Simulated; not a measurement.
Geometry optimisation: input, command and trajectory.

```yaml
crystal:
  lattice:
    - [4.9814417597, -4.7933945682, 7.495753976]
    - [1.6604805866, 6.7107523955, 7.495753976]
    - [-6.6419223463, -1.9173578273, 7.495753976]
  atoms:
    - { symbol: Ti, position: [0.8975485489, 0.743702395, 0.3590870104], spin: 2.0 }
    - { symbol: Mo, position: [0.6667793181, 0.6667793181, 0.6667793181] }
    - { symbol: Mo, position: [0.1283177796, 0.8206254719, 0.0513947027] }
    - { symbol: Mo, position: [0.5898562412, 0.9744716258, 0.4360100873] }
    - { symbol: Mo, position: [0.8206254719, 0.0513947027, 0.1283177796] }
    - { symbol: Mo, position: [0.2821639335, 0.2052408566, 0.5129331643] }
    - { symbol: Mo, position: [0.9744716258, 0.4360100873, 0.5898562412] }
    - { symbol: Mo, position: [0.3590870104, 0.8975485489, 0.743702395] }
    - { symbol: Mo, position: [0.0513947027, 0.1283177796, 0.8206254719] }
    - { symbol: Mo, position: [0.5129331643, 0.2821639335, 0.2052408566] }
    - { symbol: Mo, position: [0.743702395, 0.3590870104, 0.8975485489] }
    - { symbol: Mo, position: [0.2052408566, 0.5129331643, 0.2821639335] }
    - { symbol: Mo, position: [0.4360100873, 0.5898562412, 0.9744716258] }
    - { symbol: Se, position: [0.6384166132, 0.4845704593, 0.0999550747] }
    - { symbol: Se, position: [0.4076473824, 0.4076473824, 0.4076473824] }
    - { symbol: Se, position: [0.8691858439, 0.5614935362, 0.792262767] }
    - { symbol: Se, position: [0.3307243055, 0.7153396901, 0.1768781516] }
    - { symbol: Se, position: [0.5614935362, 0.792262767, 0.8691858439] }
    - { symbol: Se, position: [0.0230319978, 0.9461089209, 0.2538012286] }
    - { symbol: Se, position: [0.7153396901, 0.1768781516, 0.3307243055] }
    - { symbol: Se, position: [0.0999550747, 0.6384166132, 0.4845704593] }
    - { symbol: Se, position: [0.792262767, 0.8691858439, 0.5614935362] }
    - { symbol: Se, position: [0.2538012286, 0.0230319978, 0.9461089209] }
    - { symbol: Se, position: [0.4845704593, 0.0999550747, 0.6384166132] }
    - { symbol: Se, position: [0.9461089209, 0.2538012286, 0.0230319978] }
    - { symbol: Se, position: [0.1768781516, 0.3307243055, 0.7153396901] }
    - { symbol: Se, position: [0.4900095303, 0.3361633764, 0.9515479918] }
    - { symbol: Se, position: [0.2592402995, 0.2592402995, 0.2592402995] }
    - { symbol: Se, position: [0.720778761, 0.4130864533, 0.6438556841] }
    - { symbol: Se, position: [0.1823172226, 0.5669326072, 0.0284710687] }
    - { symbol: Se, position: [0.4130864533, 0.6438556841, 0.720778761] }
    - { symbol: Se, position: [0.8746249149, 0.797701838, 0.1053941457] }
    - { symbol: Se, position: [0.5669326072, 0.0284710687, 0.1823172226] }
    - { symbol: Se, position: [0.9515479918, 0.4900095303, 0.3361633764] }
    - { symbol: Se, position: [0.6438556841, 0.720778761, 0.4130864533] }
    - { symbol: Se, position: [0.1053941457, 0.8746249149, 0.797701838] }
    - { symbol: Se, position: [0.3361633764, 0.9515479918, 0.4900095303] }
    - { symbol: Se, position: [0.797701838, 0.1053941457, 0.8746249149] }
    - { symbol: Se, position: [0.0284710687, 0.1823172226, 0.5669326072] }
  host:
    lattice:
      - [1.6604805866, 0.9586789136, 7.495753976]
      - [-1.6604805866, 0.9586789136, 7.495753976]
      - [0.0, -1.9173578273, 7.495753976]
    atoms:
      - { symbol: Mo, position: [0.6667793181, 0.6667793181, 0.6667793181] }
      - { symbol: Se, position: [0.4076473824, 0.4076473824, 0.4076473824] }
      - { symbol: Se, position: [0.2592402995, 0.2592402995, 0.2592402995] }
basis:
  ecutwfc: 420
  xc_grid: 2
kpoints:
  mp_grid: { grid: [2, 2, 2], shift: [0.5, 0.5, 0.5] }
hamiltonian:
  xc: pbe
scf:
  occupations: { method: gaussian, width: 0.01 }
output:
  forces: true
  stress: false
  eigenvalues: true
  populations: true
  charged_corrections: { defect_position: [0.89754855, 0.7437024, 0.35908701] }
  write_density: true
  write_potential: true
  elf: true
  volumetric_format: npy
magnetization:
  spin_polarized: true
relax:
  adjacent_minimum: "off"
  f_tol: 0.025
  max_steps: 45
```

```bash
dft run input.yaml --threads 4 --pin off --max-ram 10240MiB --backend cpu --events-out ev --progress --plain --runs-dir out
```

All numbers below come from DFT PBE, scalar-relativistic, plane waves, PAW.

The cell holds a point defect: Ti on a Mo site (a), neutral.

Of 4 frames 4 are shown, positions in Å and forces in eV/Å; the SCF threshold varies from step to step. The mark taken_back stands on steps that the optimiser undid.

```xyz
39
Lattice="4.9814 -4.7934 7.4958 1.6605 6.7108 7.4958 -6.6419 -1.9174 7.4958" Properties=species:S:1:pos:R:3:forces:R:3 pbc="T T T" step=1 free_energy_over_end_meV_per_atom=1.70
Ti    3.3210    0.0000   14.9940    0.0000    0.0000    0.0014
Mo    0.0000    0.0000   14.9940   -0.3933    0.1129    0.0031
Mo    1.6605    4.7934    7.4983    0.3943    0.0862    0.0003
Mo    1.6605    2.8760   14.9940   -0.2718    0.2984    0.0003
Mo    3.3210   -3.8347    7.4983    0.2944    0.2841    0.0031
Mo   -1.6605   -0.9587    7.4983   -0.0003    0.0436   -0.0044
Mo    1.6605   -2.8760   14.9940   -0.1225   -0.3846    0.0003
Mo   -1.6605    2.8760   14.9940    0.0379   -0.0215   -0.0044
Mo   -4.9814   -0.9587    7.4983   -0.0376   -0.0220   -0.0044
Mo    1.6605   -0.9587    7.4983    0.0646   -0.0414    0.0029
Mo   -1.6605   -2.8760   14.9940    0.0035    0.0767    0.0029
Mo    0.0000    1.9174    7.4983    0.0988   -0.3971    0.0031
Mo   -3.3210    0.0000   14.9940   -0.0682   -0.0353    0.0029
Se    3.3210    0.0000    9.1669    0.0000    0.0000    0.0156
Se    0.0000    0.0000    9.1669   -0.0079    0.0022    0.0003
Se    0.0000   -1.9174   16.6626    0.0436    0.0115    0.0215
Se    1.6605    2.8760    9.1669   -0.0318    0.0321    0.0215
Se   -1.6605    0.9587   16.6626    0.0058    0.0057    0.0003
Se    0.0000    5.7521    9.1669    0.0666    0.0500    0.0350
Se    1.6605   -2.8760    9.1669   -0.0119   -0.0435    0.0215
Se   -1.6605    2.8760    9.1669    0.0100   -0.0827    0.0350
Se    1.6605    0.9587   16.6626   -0.0766    0.0327    0.0350
Se   -4.9814   -2.8760    9.1669   -0.0015   -0.0067   -0.0068
Se   -1.6605   -2.8760    9.1669    0.0066    0.0020   -0.0068
Se    4.9814   -2.8760    9.1669    0.0020   -0.0079    0.0003
Se   -3.3210    0.0000    9.1669   -0.0050    0.0047   -0.0068
Se   -3.3210   -1.9174   13.3254    0.0000    0.0000   -0.0156
Se    0.0000    0.0000    5.8296   -0.0098   -0.0002   -0.0019
Se    0.0000   -1.9174   13.3254    0.0435    0.0099   -0.0218
Se    1.6605    2.8760    5.8296   -0.0303    0.0327   -0.0218
Se   -1.6605    0.9587   13.3254    0.0047    0.0086   -0.0019
Se    4.9814    0.9587   13.3254    0.0666    0.0507   -0.0340
Se    1.6605   -2.8760    5.8296   -0.0132   -0.0426   -0.0218
Se    3.3210   -1.9174   13.3254    0.0106   -0.0830   -0.0340
Se    1.6605    0.9587   13.3254   -0.0772    0.0324   -0.0340
Se   -3.3210    3.8347   13.3254    0.0005   -0.0054    0.0054
Se    0.0000    3.8347   13.3254    0.0044    0.0031    0.0054
Se   -1.6605   -4.7934   13.3254    0.0051   -0.0084   -0.0019
Se   -3.3210    0.0000    5.8296   -0.0049    0.0023    0.0054
39
Lattice="4.9814 -4.7934 7.4958 1.6605 6.7108 7.4958 -6.6419 -1.9174 7.4958" Properties=species:S:1:pos:R:3:forces:R:3 pbc="T T T" step=2 free_energy_over_end_meV_per_atom=6.50 taken_back
Ti    3.3210    0.0000   14.9946    0.0000    0.0000    0.0005
Mo   -0.1306    0.0305   14.9945    0.5456    0.0050   -0.0014
Mo    1.7796    4.8152    7.4981   -0.5360   -0.0688   -0.0022
Mo    1.5820    2.9683   14.9939    0.3276   -0.4298   -0.0022
Mo    3.4127   -3.7368    7.4987   -0.2685   -0.4750   -0.0014
Mo   -1.6712   -0.9652    7.4972   -0.0532   -0.1259    0.0042
Mo    1.6198   -2.9901   14.9939    0.2084    0.4986   -0.0022
Mo   -1.6608    2.8886   14.9930   -0.0825    0.1090    0.0042
Mo   -4.9704   -0.9647    7.4972    0.1357    0.0169    0.0042
Mo    1.6841   -0.9833    7.4990   -0.2383    0.0713   -0.0014
Mo   -1.6510   -2.8433   14.9948    0.0574   -0.2420   -0.0014
Mo    0.0389    1.7890    7.4987   -0.2771    0.4700   -0.0014
Mo   -3.3540   -0.0081   14.9948    0.1809    0.1707   -0.0014
Se    3.3210    0.0000    9.1771    0.0000    0.0000   -0.0084
Se    0.0108   -0.0848    9.1919    0.0979    0.1851   -0.0648
Se    0.0132   -1.9045   16.6576   -0.0212    0.0716   -0.0196
Se    1.6427    2.8810    9.1619   -0.0514   -0.0542   -0.0196
Se   -1.7393    0.9917   16.6876    0.1114   -0.1774   -0.0648
Se    0.0685    5.7961    9.1149   -0.1048   -0.0712    0.1744
Se    1.6651   -2.8939    9.1619    0.0726   -0.0174   -0.0196
Se   -1.6567    2.7947    9.1149   -0.0092    0.1263    0.1744
Se    1.5881    0.9961   16.6107    0.1140   -0.0552    0.1744
Se   -4.9268   -2.8491    9.2032   -0.1964   -0.1126   -0.1280
Se   -1.7111   -2.8421    9.2032    0.1957   -0.1138   -0.1280
Se    5.0495   -2.8243    9.1919   -0.2093   -0.0077   -0.0648
Se   -3.3250   -0.0608    9.2032    0.0007    0.2264   -0.1280
Se   -3.3210   -1.9174   13.3166    0.0000    0.0000    0.0183
Se    0.0117   -0.0848    5.8044    0.0968    0.1866    0.0666
Se    0.0125   -1.9046   13.3310   -0.0168    0.0723    0.0222
Se    1.6432    2.8805    5.8352   -0.0542   -0.0507    0.0222
Se   -1.7397    0.9909   13.3002    0.1132   -0.1772    0.0666
Se    5.0495    1.0030   13.3780   -0.1041   -0.0719   -0.1772
Se    1.6652   -2.8932    5.8352    0.0710   -0.0216    0.0222
Se    3.3253   -1.9984   13.3780   -0.0102    0.1261   -0.1772
Se    1.5881    0.9954   13.3780    0.1143   -0.0542   -0.1772
Se   -3.2666    3.8615   13.2874   -0.1973   -0.1122    0.1236
Se   -0.0504    3.8684   13.2874    0.1958   -0.1147    0.1236
Se   -1.5929   -4.7409   13.3002   -0.2100   -0.0094    0.0666
Se   -3.3250   -0.0605    5.7916    0.0015    0.2269    0.1236
39
Lattice="4.9814 -4.7934 7.4958 1.6605 6.7108 7.4958 -6.6419 -1.9174 7.4958" Properties=species:S:1:pos:R:3:forces:R:3 pbc="T T T" step=3 free_energy_over_end_meV_per_atom=0.02
Ti    3.3210    0.0000   14.9943    0.0000    0.0000    0.0008
Mo   -0.0447    0.0171   14.9943   -0.0252    0.0278    0.0001
Mo    1.6987    4.8002    7.4982    0.0268    0.0301   -0.0007
Mo    1.6355    2.9057   14.9939   -0.0395    0.0082   -0.0007
Mo    3.3581   -3.8045    7.4985    0.0367    0.0079    0.0001
Mo   -1.6628   -0.9595    7.4977    0.0082   -0.0087   -0.0002
Mo    1.6473   -2.9125   14.9939    0.0126   -0.0383   -0.0007
Mo   -1.6601    2.8784   14.9935   -0.0116   -0.0027   -0.0002
Mo   -4.9796   -0.9602    7.4977    0.0034    0.0114   -0.0002
Mo    1.6683   -0.9696    7.4987   -0.0289    0.0177    0.0000
Mo   -1.6550   -2.8638   14.9945   -0.0009   -0.0339    0.0000
Mo    0.0076    1.8701    7.4985   -0.0115   -0.0357    0.0001
Mo   -3.3343   -0.0014   14.9945    0.0298    0.0162    0.0000
Se    3.3210    0.0000    9.1702    0.0000    0.0000   -0.0066
Se    0.0058   -0.0255    9.1751    0.0100    0.0029   -0.0068
Se    0.0068   -1.9065   16.6613    0.0042    0.0066   -0.0129
Se    1.6477    2.8765    9.1655   -0.0078    0.0003   -0.0129
Se   -1.6855    0.9664   16.6709   -0.0025   -0.0101   -0.0068
Se    0.0238    5.7661    9.1558   -0.0004   -0.0015   -0.0029
Se    1.6665   -2.8874    9.1655    0.0036   -0.0069   -0.0129
Se   -1.6602    2.8484    9.1558   -0.0011    0.0011   -0.0029
Se    1.6364    0.9723   16.6515    0.0015    0.0004   -0.0029
Se   -4.9688   -2.8710    9.1752    0.0086   -0.0075   -0.0030
Se   -1.6712   -2.8677    9.1752    0.0022    0.0112   -0.0030
Se    5.0006   -2.8583    9.1751   -0.0075    0.0072   -0.0068
Se   -3.3229   -0.0134    9.1752   -0.0108   -0.0037   -0.0030
Se   -3.3210   -1.9174   13.3231    0.0000    0.0000    0.0077
Se    0.0062   -0.0255    5.8213    0.0107    0.0033    0.0070
Se    0.0066   -1.9066   13.3271    0.0040    0.0068    0.0134
Se    1.6479    2.8763    5.8313   -0.0079    0.0001    0.0134
Se   -1.6857    0.9661   13.3171   -0.0025   -0.0109    0.0070
Se    5.0050    0.9729   13.3368   -0.0004   -0.0012    0.0025
Se    1.6665   -2.8871    5.8313    0.0039   -0.0069    0.0134
Se    3.3215   -1.9449   13.3368   -0.0008    0.0009    0.0025
Se    1.6364    0.9720   13.3368    0.0012    0.0003    0.0025
Se   -3.3084    3.8398   13.3159    0.0080   -0.0076    0.0028
Se   -0.0107    3.8430   13.3159    0.0026    0.0107    0.0028
Se   -1.6414   -4.7753   13.3171   -0.0082    0.0076    0.0070
Se   -3.3228   -0.0134    5.8202   -0.0106   -0.0031    0.0028
39
Lattice="4.9814 -4.7934 7.4958 1.6605 6.7108 7.4958 -6.6419 -1.9174 7.4958" Properties=species:S:1:pos:R:3:forces:R:3 pbc="T T T" step=4 free_energy_over_end_meV_per_atom=0.00
Ti    3.3210    0.0000   14.9943    0.0000    0.0000    0.0004
Mo   -0.0474    0.0202   14.9943   -0.0005    0.0065    0.0001
Mo    1.7023    4.8030    7.4981   -0.0064    0.0100   -0.0003
Mo    1.6312    2.9074   14.9939   -0.0055   -0.0106   -0.0003
Mo    3.3621   -3.8038    7.4986    0.0059   -0.0028    0.0001
Mo   -1.6628   -0.9597    7.4976    0.0030   -0.0026    0.0000
Mo    1.6479   -2.9170   14.9939    0.0119    0.0006   -0.0003
Mo   -1.6602    2.8785   14.9934   -0.0038   -0.0013    0.0000
Mo   -4.9794   -0.9602    7.4976    0.0007    0.0039    0.0000
Mo    1.6665   -0.9690    7.4988   -0.0090    0.0082    0.0001
Mo   -1.6545   -2.8656   14.9946   -0.0026   -0.0119    0.0001
Mo    0.0062    1.8663    7.4986   -0.0054   -0.0037    0.0001
Mo   -3.3330   -0.0001   14.9946    0.0116    0.0037    0.0001
Se    3.3210    0.0000    9.1690    0.0000    0.0000    0.0018
Se    0.0058   -0.0267    9.1759    0.0053    0.0006    0.0033
Se    0.0082   -1.9056   16.6588   -0.0023    0.0005    0.0001
Se    1.6462    2.8772    9.1630    0.0007   -0.0022    0.0001
Se   -1.6865    0.9670   16.6717   -0.0021   -0.0049    0.0033
Se    0.0254    5.7664    9.1550   -0.0015   -0.0025    0.0000
Se    1.6666   -2.8890    9.1630    0.0015    0.0017    0.0001
Se   -1.6607    2.8468    9.1550   -0.0014    0.0026    0.0000
Se    1.6353    0.9735   16.6507    0.0029   -0.0001    0.0000
Se   -4.9665   -2.8705    9.1760   -0.0004   -0.0034    0.0007
Se   -1.6727   -2.8658    9.1760    0.0032    0.0014    0.0007
Se    5.0016   -2.8576    9.1759   -0.0032    0.0043    0.0033
Se   -3.3237   -0.0157    9.1760   -0.0028    0.0020    0.0007
Se   -3.3210   -1.9174   13.3246    0.0000    0.0000   -0.0014
Se    0.0064   -0.0267    5.8206    0.0057    0.0007   -0.0031
Se    0.0079   -1.9056   13.3297   -0.0024    0.0005    0.0000
Se    1.6464    2.8770    5.8339    0.0008   -0.0023    0.0000
Se   -1.6868    0.9665   13.3163   -0.0022   -0.0053   -0.0031
Se    5.0066    0.9733   13.3375   -0.0015   -0.0024   -0.0003
Se    1.6667   -2.8887    5.8339    0.0016    0.0018    0.0000
Se    3.3211   -1.9464   13.3375   -0.0014    0.0025   -0.0003
Se    1.6353    0.9731   13.3375    0.0028   -0.0001   -0.0003
Se   -3.3061    3.8402   13.3150   -0.0005   -0.0035   -0.0009
Se   -0.0122    3.8448   13.3150    0.0033    0.0013   -0.0009
Se   -1.6406   -4.7745   13.3163   -0.0035    0.0046   -0.0031
Se   -3.3236   -0.0156    5.8192   -0.0028    0.0022   -0.0009
```

The run took 12 min on 4 threads of Arm Neoverse V2, on a shared host, peak memory 5.9 GiB.